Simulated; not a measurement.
## TaRu (Pm-3m): electronic heat capacity and spin susceptibility from the density of states

Level of theory: DFT PBEsol, scalar-relativistic, plane waves, PAW.

Settings: cutoff 420 eV, Γ-centred mesh 14×14×14 on the computed 2-atom cell, Gaussian smearing of 0.10 eV; no spin polarisation.

Relaxed cell: Pm-3m, a = 3.140 Å, b = 3.140 Å, c = 3.140 Å, α = 90.00°, β = 90.00°, γ = 90.00°, 2 atoms in the primitive cell. Whether it is the stable form of this composition wasn't checked.

The density of states at the Fermi level is 3.271 states/eV in the cell of 2 atoms (1 formula unit; both spins, tetrahedra on a 21×21×21 mesh).

Problem. What Sommerfeld coefficient and Pauli susceptibility does this give?

Solution. Per formula unit N(E_F) = 3.271 states/eV. γ = (π²/3) k_B² N(E_F) N_A = 2.357 mJ/(mol K²) per state/eV, so γ = 7.7 mJ/(mol K²), a mole of formula units. χ_P = μ_B² N(E_F) N_A = 3.23×10⁻⁵ emu/mol per state/eV gives 10.6×10⁻⁵ emu/mol. This is the bare band result: a measured γ of the same phase is as a rule larger by a factor 1 + λ from phonons and spin fluctuations, the spin part of χ is larger by the Stoner factor, and a measured χ also holds orbital and core terms. N(E_F) at one energy is sensitive to the mesh where the density of states has sharp peaks.

Spin-orbit coupling is left out, which matters for the bands of heavy elements.

Cost: 1 run of about 0.31 core-minutes, on Intel Xeon 6975P-C (Granite Rapids) (shared hosts).